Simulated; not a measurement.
GdTl3 under changes of volume

One of the cells (25.790 Å³/atom); the others are scaled copies at fixed shape and fractional positions:

```xyz
4
Lattice="4.6900 0.0000 0.0000 0.0000 4.6900 0.0000 0.0000 0.0000 4.6900" Properties=species:S:1:pos:R:3 pbc="T T T"
Tl    2.3450    2.3450    0.0000
Tl    2.3450    0.0000    2.3450
Tl    0.0000    2.3450    2.3450
Gd    0.0000    0.0000    0.0000
```

```yaml
Program: an electronic-structure code
Functional: PBE
Potentials_or_basis: built-in PAW
Cutoff: "420 eV (not typed: the program's choice for these potentials)"
k_mesh: 6 × 6 × 6
Occupations: fermi-dirac, width 0.05 eV
Spin: collinear spin, ferromagnetic start
Starting_moments: "[0.0, 0.0, 0.0, 7.0] μB"
```

```tsv
volume (Å³/atom)	energy over the lowest point (meV/atom)	pressure (GPa)	moment (μB per cell)
24.243	81.87	8.6	7.09
24.759	56.85	6.9	7.09
25.275	?	?	?
25.790	21.99	4.0	7.08
26.306	11.09	2.8	7.07
26.822	3.88	1.7	7.06
27.338	0.00	0.8	7.05
```

**Question.** What does the run at 25.275 Å³/atom give?

**Answer.** Energy over the lowest point 37.07 meV/atom; pressure 5.4 GPa; moment 7.09 μB per cell.

Worked out: A Birch-Murnaghan fit of order 3 (a polynomial in V^(-2/3)) to the other rows has its minimum at 27.76 Å³/atom, just outside them, with B0 = V·E''(V) = 45 GPa and B' = 5.1. It gives 37.07 meV/atom at 25.275 Å³/atom, against the run's 37.07, and -dE/dV = 5.4 GPa, against 5.4. A straight line through the other rows of the moment, of slope -0.0132 μB per Å³/atom, gives 7.08 μB, against the run's 7.09.

Energies are extrapolated to zero smearing.

Caveats: without U or exact exchange the f levels are misplaced, which can shift volumes.

Cost: 7 timed runs behind this (PBE single point; inputs of 4 atoms) took 5.1 to 6.1 s of wall time each (median 5.4 s), on 2 threads of AMD EPYC 7B13 (Zen 3). Launch command: `dft run input.yaml --threads 2 --pin off --max-ram 5120MiB --backend cpu --events-out ev --progress --plain --runs-dir out`. The hosts were shared, so the times are rough. The program was a development build.
